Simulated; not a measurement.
A relaxation computed with an electronic-structure code, from input to last step.

```yaml
crystal:
  lattice:
    - [4.6077768076, 2.6603011802, 1.0104736546]
    - [-4.6077768076, 2.6603011802, 1.0104736546]
    - [0.0, -5.3206023605, 1.0104736546]
  atoms:
    - { symbol: Ni, position: [0.00446761, 0.2695652914, 0.00446761] }
    - { symbol: Ni, position: [0.00446761, 0.00446761, 0.2695652914] }
    - { symbol: Ni, position: [0.2695652914, 0.00446761, 0.00446761] }
    - { symbol: S, position: [0.724282316, 0.3861348564, 0.724282316] }
    - { symbol: S, position: [0.724282316, 0.724282316, 0.3861348564] }
    - { symbol: S, position: [0.3861348564, 0.724282316, 0.724282316] }
basis:
  ecutwfc: 420
kpoints:
  mp_grid: { grid: [12, 12, 12] }
hamiltonian:
  xc: pbesol
scf:
  occupations: { method: gaussian, width: 0.1 }
output:
  forces: true
  stress: true
  eigenvalues: true
relax:
  adjacent_minimum: "off"
  f_tol: 0.01
  max_steps: 30
  cell: { stress_tol: 0.1, fix: [volume] }
```

```bash
dft run input.yaml --threads 2 --pin off --max-ram 5120MiB --backend cpu --events-out ev --progress --plain --runs-dir out
```

Theory: DFT PBEsol, scalar-relativistic, plane waves, PAW.

The volume is held at 0.94 times that of the relaxed cell.

Of 4 frames 3 are shown, positions in Å and forces in eV/Å; the SCF threshold varies from step to step. Steps run on the plane waves of an earlier cell, with a Pulay correction in the pressure. The basis is chosen afresh for the last frame, the zero of the energies, and at times for earlier ones too; energy and pressure step there, also at an unchanged geometry. Spin polarisation was left out; whether the Ni atoms would carry moments isn't shown by this run.

```xyz
6
Lattice="4.6078 2.6603 1.0105 -4.6078 2.6603 1.0105 0.0000 -5.3206 1.0105" Properties=species:S:1:pos:R:3:forces:R:3 pbc="T T T" step=1 free_energy_over_end_meV_per_atom=0.40 pressure_GPa=10.87
Ni   -1.2215    0.7052    0.2814   -0.0806    0.0466    0.0915
Ni    0.0000   -1.4105    0.2814    0.0000   -0.0931    0.0915
Ni    1.2215    0.7052    0.2814    0.0806    0.0466    0.0915
S     1.5581   -0.8996    1.8539    0.1026   -0.0592   -0.0916
S     0.0000    1.7991    1.8539    0.0000    0.1185   -0.0916
S    -1.5581   -0.8996    1.8539   -0.1026   -0.0592   -0.0916
6
Lattice="4.6083 2.6606 1.0102 -4.6083 2.6606 1.0102 0.0000 -5.3212 1.0102" Properties=species:S:1:pos:R:3:forces:R:3 pbc="T T T" step=2 free_energy_over_end_meV_per_atom=0.14 pressure_GPa=10.74
Ni   -1.2223    0.7057    0.2827   -0.0463    0.0267    0.0617
Ni    0.0000   -1.4114    0.2827    0.0000   -0.0535    0.0617
Ni    1.2223    0.7057    0.2827    0.0463    0.0267    0.0617
S     1.5607   -0.9011    1.8521    0.0480   -0.0277   -0.0617
S     0.0000    1.8022    1.8521    0.0000    0.0554   -0.0617
S    -1.5607   -0.9011    1.8521   -0.0480   -0.0277   -0.0617
6
Lattice="4.6070 2.6599 1.0108 -4.6070 2.6599 1.0108 0.0000 -5.3197 1.0108" Properties=species:S:1:pos:R:3:forces:R:3 pbc="T T T" step=4 free_energy_over_end_meV_per_atom=0.00 pressure_GPa=10.56
Ni   -1.2235    0.7064    0.2855    0.0043   -0.0025    0.0084
Ni    0.0000   -1.4128    0.2855    0.0000    0.0050    0.0084
Ni    1.2235    0.7064    0.2855   -0.0043   -0.0025    0.0084
S     1.5621   -0.9019    1.8505   -0.0042    0.0024   -0.0084
S     0.0000    1.8038    1.8505    0.0000   -0.0049   -0.0084
S    -1.5621   -0.9019    1.8505    0.0042    0.0024   -0.0084
```

The run took 60 s on 2 threads of Intel(R) Xeon(R) 6975P-C (Granite Rapids) (shared host), peak memory 0.77 GiB.